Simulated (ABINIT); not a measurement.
# AgAu in ABINIT: the effect of target pressure

AgAu:

```
Au Ag
1.0
     2.93517    0.00000    0.00000
    -1.46758    2.54193    0.00000
     0.00000    0.00000    4.69691
Au Ag
1 1
Direct
  0.66667 0.33333 0.00000
  0.00000 0.00000 0.50000
```

The cell comes from a database or a generator and needn't be the stable form of this composition.

Alike in all runs:

```yaml
Program: ABINIT 10.8.3 (patched build)
Task: relaxation of cell and atoms
Functional: PBE
Potentials_or_basis: JTH PAW PBE v2.0
Cutoff: 544 eV
k_mesh: 10 × 10 × 6
Occupations: fermi-dirac, width 0.05 eV
Spin: no spin polarisation
```

Each run relaxes the cell or the atoms first.

| target pressure | relaxed volume (Å³/atom) |
| --- | --- |
| 0 GPa | 17.96 |
| 5 GPa | 17.26 |
| 10 GPa | ? |
| 20 GPa | 15.86 |
| 30 GPa | 15.22 |

Question: What does the run with target pressure 10 GPa give?

Answer: Relaxed volume 16.71 Å³/atom.

Worked out: In Murnaghan's law V^(-B') rises as a straight line in P. The other rows fit best with B' = 5.3, V0 = 17.96 Å³/atom and B0 = 113 GPa, which gives 16.71 Å³/atom at 10 GPa, against the run's 16.71.

Run times: 5 timed runs behind this (PBE cell relaxation; inputs of 2 atoms) needed 7.3 to 8.7 min of wall time each (median 8.1 min), on one thread of Arm Neoverse N1. Launch command: `abinit run.abi > log 2>&1`. The hosts were shared with other jobs, which can slow a run.
